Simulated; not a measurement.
# Al2O3 (Pm): notebook

One crystal, Al2O3, is run at these levels: PBE; tasks: single point.

Program: an electronic-structure code. These are calculated values, not measurements. Logs are shortened: lines on timing, memory, paths and dates and some standing lists are left out, and cuts for length are marked.

### 1 The cell of the first run

The structure is monoclinic, space group Pm (No. 6). Conventional cell: a = 2.835 Å, b = 9.337 Å, c = 2.885 Å, α = 90.00°, β = 118.27°, γ = 90.00°. Al (site symmetry 1) has 3 O at 1.77 to 1.82 Å as nearest neighbours. O (site symmetry 1) has 3 Al at 1.77 to 1.82 Å as nearest neighbours. O (site symmetry m) is surrounded by 6 Al at 2.15 to 2.20 Å.

The cell comes from a database or a generator and needn't be the stable form of this composition.

### 2 Single point, PBE (strained by -4 %)

File input.yaml:

```yaml
crystal:
  lattice:
    - [2.8843249483, -0.057686499, 0.0]
    - [-1.4921204478, 2.5267419275, 0.0]
    - [0.0, 0.0, 9.33675446]
  atoms:
    - { symbol: Al, position: [0.0, 0.0, 0.85000767] }
    - { symbol: Al, position: [0.0, 0.0, 0.14999233] }
    - { symbol: O, position: [0.3333333333, 0.6666666667, 0.77768308] }
    - { symbol: O, position: [0.6666666667, 0.3333333333, 0.0] }
    - { symbol: O, position: [0.3333333333, 0.6666666667, 0.22231692] }
hamiltonian:
  xc: pbe
  pseudopotentials: { kind: paw }
kpoints:
  mp_grid: { grid: [8, 8, 3] }
scf:
  occupations: { method: fermi_dirac, width: 0.05 }
output:
  forces: true
  stress: true
  eigenvalues: true
```

Potentials or basis: built-in PAW.

Command:

```console
> dft run input.yaml --threads 2 --pin off --max-ram 5632MiB --backend cpu --events-out ev --progress --plain --runs-dir out
```

The log of the run:

```text
Warning: RAYON_NUM_THREADS=2 ignored (pool sized by the plan → 2); use --threads N
Engine: dft, aarch64-unknown-linux-gnu
Pseudopotentials: kind: paw
Pseudopotential: Al, paw, valence charge 3, recommended cutoff 420 eV (normal), Al.paw
Pseudopotential: O, paw, valence charge 6, recommended cutoff 420 eV (normal), O.paw
Functional definition: PBE
  parameter kappa = 0.804
  parameter beta = 0.06672455060314922
  exchange = pbe_x(kappa = kappa, mu = beta*pi^2/3)
  correlation = pbe_c(beta = beta)
Crystal: 5 atoms, lattice volume = 67.242 Å³
Basis set: ecut = 420 eV, 1327 PW (Γ), exchange–correlation on 40×40×128 points (8 copies of the dense FFT grid, shifted against one another)
Bands: 17, of which v1, the nominal top of the filled ones, is band 12 counted from 1 (11 counted from 0)
Symmetry: 2 space group operations
Space group: Pm (ITA 6), of the structure as read, at distance tolerance 4.1e-5 Å
k-points: 68 of 192 (time reversal used)
Non-local potential: Al, projectors of the file, l = 0: 2, l = 1: 2, l = 2: 1
Non-local potential: O, projectors of the file, l = 0: 2, l = 1: 2, l = 2: 1
PAW form: soft (Blöchl's): semilocal exchange-correlation on the pseudo side does not see the compensation charge
PAW one-centre angular grid: Al, 110 points (default); XC on 64 Gauss nodes
PAW one-centre angular grid: O, 110 points (default); XC on 64 Gauss nodes
Initial density: superposition of atomic densities (neutral atoms: chi_scale 0, normalization atom), corrected by the library's trained network
Initial wavefunctions: pseudopotential atomic-orbital guess
Functional: x = pbe(κ = 0.804, μ = 0.2195149727645171), c = pbe(β = 0.06672455060314922)
SCF iter   1: F=—  HF=-2783.758403 eV  |F-HF|=—  |Δ(HF+E_count)|=         —  Δρ=2.67e-3  dr2=1.32e-2  ethr=1.77e-3  ⟨swp⟩=7.5  Hψ=7968  notcnv=0
preconditioner: auto → none  [insulator: Δε(μ)=4.844 eV  Ē_g=15.929 eV  σ=0.050 eV  W_gap=1.00  n_scr=6 (ndim 8)  ℏωp=22.2 eV  f_vac=0.286  D(μ)=0.00/eV (n_scr^D=0)  ε∞_Penn≈2.9]
SCF iter   2: F=—  HF=-2783.758805 eV  |F-HF|=—  |Δ(HF+E_count)|=   4.03e-4  Δρ=2.76e-3  dr2=5.35e-3  ethr=5.50e-5  ⟨swp⟩=3.2  Hψ=2776  notcnv=0  defer=68
SCF iter   3: F=—  HF=-2783.758596 eV  |F-HF|=—  |Δ(HF+E_count)|=   2.09e-4  Δρ=8.71e-4  dr2=4.85e-4  ethr=2.23e-5  ⟨swp⟩=2.3  Hψ=1916  notcnv=0
automatic band count: iteration 3 solves 16 bands in place of 17: the levels show a gap, and the empty bands left out lie too high to hold charge; the band table lists the bands solved (type scf.n_extra_bands for more)
SCF iter   4: F=—  HF=-2783.759984 eV  |F-HF|=—  |Δ(HF+E_count)|=   1.39e-3  Δρ=3.29e-4  dr2=6.54e-5  ethr=2.02e-6  ⟨swp⟩=3.3  Hψ=2399  notcnv=0
SCF iter   5: F=—  HF=-2783.759937 eV  |F-HF|=—  |Δ(HF+E_count)|=   4.66e-5  Δρ=6.68e-5  dr2=1.83e-6  ethr=2.72e-7  ⟨swp⟩=2.5  Hψ=2005  notcnv=0
SCF iter   6: F=—  HF=-2783.759937 eV  |F-HF|=—  |Δ(HF+E_count)|=   8.01e-8  Δρ=1.45e-5  dr2=1.52e-7  ethr=7.63e-9  ⟨swp⟩=2.5  Hψ=2100  notcnv=0
SCF iter   7: F=-2783.759937 eV  HF=-2783.759937 eV  |F-HF|=9.12e-9  |Δ(HF+E_count)|=   1.98e-8  Δρ=5.20e-6  dr2=1.46e-8  ethr=4.17e-10  ⟨swp⟩=7.2  Hψ=5588  notcnv=0
SCF 1 converged in 7 iterations: F = -2783.759937 eV  dr2 = 1.46e-8
SCF converged after 7 iterations
Free energy (F): -2783.759937 eV
Harris-Foulkes:  -2783.759937 eV  (|F-HF|=9.12e-9)
Internal energy: -2783.759937 eV  (E = F + TS)
E sigma→0 (E₀):  -2783.759937 eV
Fermi energy:    4.373919 eV
--- Per-component energies (eV) ---
  E_band       = -101.117167
  E_kinetic    = 585.877437
  E_local      = -2594.881865  (includes V_loc(G=0)·N_el)
  E_nonlocal   = 162.324427
  E_hartree    = 1103.857448
  E_xc         = -305.178487
  E_vxc        = -346.224755  (∫ρ·V_xc dr)
  E_paw        = -1410.231559  (= ΣΔE_a)
  E_vpaw       = -115.939664  (= ΣTr[D̂ρ^β])
  E_aug_tail   = 0.007552  (compensation charges beyond the density's cutoff)
  E_ewald      = -325.534891
  E_smearing   = -0.000000  (= −TS)
  E_closure    = 0.000000  (closes the sum)
  Σ components = -2783.759937   (vs F -2783.759937, Δ=0.00e0)
--- Forces (eV/Å), atoms counted from 1 ---
  atom   1  Al     0.54101892     0.02633190     0.05927455
  atom   2  Al     0.54101892     0.02633190    -0.05927455
  atom   3  O     -0.33931688    -0.03037643    -0.06037428
  atom   4  O     -0.40340845     0.00808904     0.00000000
  atom   5  O     -0.33931688    -0.03037643     0.06037428
  max |Σ_I F_I| component: 4.37e-6 eV/Å
--- Stress (GPa, compression-positive) ---
        0.298272       4.884807       0.000000
        4.884822       0.417872       0.000000
        0.000000       0.000000       0.174624
  P = ⅓ Tr σ = 0.2969 GPa (2.969 kbar)
--- Band table (eV; the first three rows and the last of 68) ---
  k-point 0: bands = ["-16.7618", "-15.7572", "-14.5803", "-3.0490", "-0.2246", "0.3263", "0.5421", "0.5543", "0.7511", "1.3130", "1.4823", "1.6691", "6.6880", "9.2932", "9.6808", "11.0167"]
  k-point 1: bands = ["-16.7617", "-15.7574", "-14.5801", "-3.0531", "-0.1988", "0.3265", "0.5421", "0.5546", "0.7510", "1.3132", "1.4823", "1.6332", "6.7938", "8.9310", "9.8332", "11.2513"]
  k-point 2: bands = ["-16.5740", "-15.6175", "-14.5130", "-2.9465", "-0.6973", "-0.0553", "-0.0173", "0.2604", "0.5406", "0.9713", "1.3442", "1.8705", "7.5278", "9.7068", "10.1966", "11.5239"]
  k-point 67: bands = ["-15.0572", "-14.7364", "-14.4593", "-4.0509", "-3.9515", "-2.5093", "-0.3687", "-0.3396", "0.1273", "1.0593", "1.0683", "1.3241", "9.9470", "10.8185", "11.2568", "12.7632"]
```

Run time: 3.9 s. Hardware: 2 threads of Arm Neoverse V2, shared host; peak memory 0.37 GiB.

Results:

```
Free energy            : -2783.7599 eV
Pressure               : 0.3 GPa
Largest force          : 0.545 eV/Å
Band gap on the k mesh : 4.79 eV, indirect (least direct gap 5.02 eV)
```

Forces on the atoms (eV/Å):
```
Al   0.541  0.026  0.059
Al   0.541  0.026 -0.059
O   -0.339 -0.030 -0.060
O   -0.403  0.008  0.000
O   -0.339 -0.030  0.060
```

Levels at points of the mesh, in eV from the valence-band top:
| k point | band 8 | band 9 | band 10 | band 11 | band 12 | band 13 | band 14 | band 15 | band 16 |
| --- | --- | --- | --- | --- | --- | --- | --- | --- | --- |
| (0.00, 0.00, 0.00) | -1.35 | -1.15 | -0.59 | -0.42 | -0.23 | 4.79 | 7.39 | 7.78 | 9.11 |
| (0.00, -0.50, 0.00) | -2.21 | -1.95 | -0.98 | -0.81 | -0.58 | 7.83 | 8.89 | 9.06 | 11.03 |
| (-0.50, 0.00, 0.00) | -2.18 | -2.13 | -1.12 | -0.80 | -0.58 | 7.61 | 8.80 | 8.82 | 10.96 |
| (-0.50, -0.50, 0.00) | -2.24 | -1.78 | -0.84 | -0.83 | -0.59 | 8.03 | 8.96 | 9.30 | 11.12 |

Caveat: odd divisions of the mesh miss points on the zone boundary, where band edges often lie, so the gap on the mesh can be too wide; the pressure holds a Pulay correction of +0.5 GPa for the finite cutoff.

### 3 Single point, PBE (strained by -2 %)

input.yaml, as its differences from that of step 2:

```diff
@@ -2,4 +2,4 @@
   lattice:
-    - [2.8843249483, -0.057686499, 0.0]
-    - [-1.4921204478, 2.5267419275, 0.0]
+    - [2.8843249483, -0.0288432495, 0.0]
+    - [-1.467141461, 2.5123203027, 0.0]
     - [0.0, 0.0, 9.33675446]
```

Potentials or basis: built-in PAW.

Command:

```console
> dft run input.yaml --threads 2 --pin off --max-ram 5632MiB --backend cpu --events-out ev --progress --plain --runs-dir out
```

The log of the run:

```text
Warning: RAYON_NUM_THREADS=2 ignored (pool sized by the plan → 2); use --threads N
[... 9 set-up lines as earlier in the session ...]
Crystal: 5 atoms, lattice volume = 67.262 Å³
Basis set: ecut = 420 eV, 1311 PW (Γ), exchange–correlation on 40×40×128 points (8 copies of the dense FFT grid, shifted against one another)
Bands: 17, of which v1, the nominal top of the filled ones, is band 12 counted from 1 (11 counted from 0)
[... 2 set-up lines as earlier in the session ...]
k-points: 68 of 192 (time reversal used)
[... 8 set-up lines as earlier in the session ...]
SCF iter   1: F=—  HF=-2783.789252 eV  |F-HF|=—  |Δ(HF+E_count)|=         —  Δρ=2.66e-3  dr2=1.31e-2  ethr=1.77e-3  ⟨swp⟩=7.6  Hψ=8070  notcnv=0
preconditioner: auto → none  [insulator: Δε(μ)=4.852 eV  Ē_g=15.936 eV  σ=0.050 eV  W_gap=1.00  n_scr=6 (ndim 8)  ℏωp=22.2 eV  f_vac=0.286  D(μ)=0.00/eV (n_scr^D=0)  ε∞_Penn≈2.9]
SCF iter   2: F=—  HF=-2783.789581 eV  |F-HF|=—  |Δ(HF+E_count)|=   3.29e-4  Δρ=2.74e-3  dr2=5.28e-3  ethr=5.46e-5  ⟨swp⟩=3.2  Hψ=2742  notcnv=0  defer=68
SCF iter   3: F=—  HF=-2783.789400 eV  |F-HF|=—  |Δ(HF+E_count)|=   1.81e-4  Δρ=8.69e-4  dr2=4.86e-4  ethr=2.20e-5  ⟨swp⟩=2.2  Hψ=1893  notcnv=0
automatic band count: iteration 3 solves 16 bands in place of 17: the levels show a gap, and the empty bands left out lie too high to hold charge; the band table lists the bands solved (type scf.n_extra_bands for more)
SCF iter   4: F=—  HF=-2783.790780 eV  |F-HF|=—  |Δ(HF+E_count)|=   1.38e-3  Δρ=3.28e-4  dr2=6.51e-5  ethr=2.03e-6  ⟨swp⟩=3.3  Hψ=2399  notcnv=0
SCF iter   5: F=—  HF=-2783.790731 eV  |F-HF|=—  |Δ(HF+E_count)|=   4.85e-5  Δρ=6.58e-5  dr2=1.81e-6  ethr=2.71e-7  ⟨swp⟩=2.5  Hψ=2001  notcnv=0
SCF iter   6: F=—  HF=-2783.790731 eV  |F-HF|=—  |Δ(HF+E_count)|=   6.35e-8  Δρ=1.35e-5  dr2=1.50e-7  ethr=7.55e-9  ⟨swp⟩=2.5  Hψ=2090  notcnv=0
SCF iter   7: F=-2783.790731 eV  HF=-2783.790731 eV  |F-HF|=4.08e-9  |Δ(HF+E_count)|=   2.41e-8  Δρ=3.69e-6  dr2=7.51e-9  ethr=4.17e-10  ⟨swp⟩=7.2  Hψ=5511  notcnv=0
SCF 1 converged in 7 iterations: F = -2783.790731 eV  dr2 = 7.51e-9
SCF converged after 7 iterations
Free energy (F): -2783.790731 eV
Harris-Foulkes:  -2783.790731 eV  (|F-HF|=4.08e-9)
Internal energy: -2783.790731 eV  (E = F + TS)
E sigma→0 (E₀):  -2783.790731 eV
Fermi energy:    4.374169 eV
--- Per-component energies (eV) ---
  E_band       = -101.191399
  E_kinetic    = 585.814168
  E_local      = -2594.342292  (includes V_loc(G=0)·N_el)
  E_nonlocal   = 162.298608
  E_hartree    = 1103.580254
  E_xc         = -305.164104
  E_vxc        = -346.207090  (∫ρ·V_xc dr)
  E_paw        = -1410.218112  (= ΣΔE_a)
  E_vpaw       = -115.925964  (= ΣTr[D̂ρ^β])
  E_aug_tail   = 0.007555  (compensation charges beyond the density's cutoff)
  E_ewald      = -325.766807
  E_smearing   = -0.000000  (= −TS)
  E_closure    = -0.000000  (closes the sum)
  Σ components = -2783.790731   (vs F -2783.790731, Δ=0.00e0)
--- Forces (eV/Å), atoms counted from 1 ---
  atom   1  Al     0.26995296     0.00660279     0.04575081
  atom   2  Al     0.26995296     0.00660279    -0.04575081
  atom   3  O     -0.16894963    -0.00761974    -0.04657638
  atom   4  O     -0.20200927     0.00203375     0.00000000
  atom   5  O     -0.16894963    -0.00761974     0.04657638
  max |Σ_I F_I| component: 2.61e-6 eV/Å
--- Stress (GPa, compression-positive) ---
        0.114839       2.436768       0.000000
        2.436775       0.143982       0.000000
        0.000000       0.000000       0.129379
  P = ⅓ Tr σ = 0.1294 GPa (1.294 kbar)
--- Band table (eV; the first three rows and the last of 68) ---
  k-point 0: bands = ["-16.7621", "-15.7575", "-14.5802", "-3.0486", "-0.2233", "0.3753", "0.4829", "0.5995", "0.6977", "1.3503", "1.4347", "1.6670", "6.6906", "9.2984", "9.6923", "11.0316"]
  k-point 1: bands = ["-16.7620", "-15.7578", "-14.5800", "-3.0528", "-0.1977", "0.3750", "0.4827", "0.5993", "0.6973", "1.3501", "1.4345", "1.6308", "6.7964", "8.9346", "9.8488", "11.2641"]
  k-point 2: bands = ["-16.5747", "-15.6183", "-14.5135", "-2.9469", "-0.7012", "-0.0577", "-0.0140", "0.2490", "0.5351", "0.9709", "1.3373", "1.8679", "7.5321", "9.7104", "10.2104", "11.5445"]
  k-point 67: bands = ["-15.0257", "-14.7109", "-14.4347", "-4.0298", "-3.9086", "-2.4839", "-0.4860", "-0.3232", "0.0284", "0.9849", "1.0737", "1.3246", "9.8376", "10.7860", "11.1297", "12.7382"]
```

It took 4.1 s on 2 threads of Arm Neoverse V2, shared host; peak memory 0.37 GiB.

Results:

```
Free energy            : -2783.7907 eV
Pressure               : 0.1 GPa
Largest force          : 0.274 eV/Å
Band gap on the k mesh : 4.79 eV, indirect (least direct gap 5.02 eV)
```

Forces on the atoms (eV/Å):
```
Al   0.270  0.007  0.046
Al   0.270  0.007 -0.046
O   -0.169 -0.008 -0.047
O   -0.202  0.002  0.000
O   -0.169 -0.008  0.047
```

Stress tensor (GPa, compression positive):
```
0.11 2.44 0.00
2.44 0.14 0.00
0.00 0.00 0.13
```

Caveat: odd divisions of the mesh miss points on the zone boundary, where band edges often lie, so the gap on the mesh can be too wide; the pressure holds a Pulay correction of +0.5 GPa for the finite cutoff. A k mesh can miss the band edges.
